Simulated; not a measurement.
Crystal: CuO.

```
Cu O
1.0
     1.99097   -2.15355    0.00000
     1.99097    2.15355    0.00000
     0.00000    0.00000    5.15593
Cu O
2 2
Direct
  0.50000 0.00000 0.00000
  0.00000 0.50000 0.50000
  0.50000 0.50000 0.25000
  0.50000 0.50000 0.75000
```

Measurements of this composition are mostly on another form, of space group No. 15.

Base run:

| Quantity | Value |
| --- | --- |
| Program | unnamed code |
| Functional | PBE |
| Potentials or basis | built-in PAW |
| Cutoff | 420 eV (not typed: the program's choice for these potentials) |
| k mesh | 9 × 9 × 5 |
| Occupations | fermi-dirac, width 0.05 eV |
| Spin | no spin polarisation |

Its results: band gap on the k mesh none (metal or under the smearing width); pressure 1.4 GPa.

Question: The run is repeated on the same cell with these changes: hubbard terms from none to Cu d U = 5.3 eV; hubbard projectors from none to ortho-atomic (the default). What comes out?

Answer: Band gap on the k mesh none (metal or under the smearing width); pressure 4.3 GPa.

Caveats: the run has no spin polarisation; semilocal functionals often make such compounds metallic where correlation or magnetic order opens a gap, which also shifts bond lengths (some runs); U without spin polarisation on a metal has little footing (some runs).

Wall-clock times with 4 atoms in the input: PBE band structure, 6.1 s; PBE+U band structure, 8.3 s. They ran on 2 threads of Arm Neoverse V1. The times give a sense of scale, and aren't a controlled comparison. The hosts were shared, so the times are rough. The program was a development build.
